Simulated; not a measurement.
Crystal: SrCo2As2.

```xyz
5
Lattice="-1.9908 1.9908 5.7244 1.9908 -1.9908 5.7244 1.9908 1.9908 -5.7244" Properties=species:S:1:pos:R:3 pbc="T T T"
Sr    0.0000    0.0000    0.0000
As    0.0000    0.0000    7.4262
As    0.0000    0.0000    4.0226
Co    1.9908    0.0000    2.8622
Co    0.0000    1.9908    2.8622
```

The cell is a database's computed one.

Base run:

```yaml
Program: an electronic-structure code
Functional: LDA
Potentials_or_basis: built-in PAW
Cutoff: 420 eV
Density_cutoff: 1680 eV
k_mesh: 7 × 7 × 7
Occupations: fermi-dirac, width 0.05 eV
Spin: non-collinear spin, ferromagnetic start, spin-orbit coupling
Starting_moments: "[[0.0, 0.0, 0.0], [0.0, 0.0, 0.0], [0.0, 0.0, 0.0], [2.0, 0.0, 0.0], [2.0, 0.0, 0.0]] μB"
```

Its results: band gap on the k mesh none (metal or under the smearing width); pressure -5.9 GPa; net moment 1.14 μB per cell; largest force 0.013 eV/Å.

**Question.** The run is repeated on the same cell with these changes: functional from LDA to PBEsol. What comes out?

**Answer.** Band gap on the k mesh none (metal or under the smearing width); pressure -2.5 GPa; net moment 1.22 μB per cell; largest force 0.259 eV/Å.

PBEsol binds less tightly than LDA, so the same cell stands under more pressure.

Caveats: the PAW data sets come from PBE, with cores solved anew for the run's functional, which leaves a small shift of forces and pressure.

Not every run made on this cell is shown here.

Wall time of the runs with 5 atoms in the input: PBEsol band structure with spin-orbit coupling, 3.2 min on 2 threads of Intel Xeon 6975P-C (Granite Rapids); LDA band structure with spin-orbit coupling, 4.5 min on 2 threads of AMD EPYC 7R43 (Zen 3). The times give a sense of scale, and aren't a controlled comparison. The hosts were shared, so the times are rough. The program was a development build.
